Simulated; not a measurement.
AlGaN2: zone-centre modes

Theory: DFT PBE, scalar-relativistic, plane waves, PAW. The runs took a 420 eV cutoff, a Γ-centred 8×8×4 mesh and Gaussian smearing (0.05 eV). No spin polarisation.

Zero of the scan (relaxed at this level; it needn't be the usual structure):

```
Al Ga N
1.0
     3.16827    0.00000    0.00000
     0.00000    3.16827    0.00000
     0.00000    0.00000    8.92628
Al Ga N
2 2 4
Direct
  0.50000 0.50000 0.25000
  0.50000 0.50000 0.75000
  0.00000 0.00000 0.50000
  0.00000 0.00000 0.00000
  0.50000 0.00000 0.36914
  0.50000 0.00000 0.86914
  0.00000 0.50000 0.13086
  0.00000 0.50000 0.63086
```

Harmonic modes by finite displacements of 0.02 Å, without the LO–TO term. The cell doubles the primitive one, so its zone centre also holds the primitive cell's point q = (0, 0, 1/2).

**Question.** At this geometry, is the structure stable against these modes?

**Answer.** Yes: no mode is imaginary beyond 10 cm⁻¹, and only the three translations lie near zero.

**Question.** List the wavenumbers in cm⁻¹.

**Answer.** 0, 0, 0, 151, 151, 223, 227, 227, 250, 250, 341, 426, 552, 552, 554, 554, 598, 646, 646, 647, 647, 672, 705, 780.

Cost: 1 run of about 2.5 core-minutes, on Arm Neoverse V1 (shared hosts).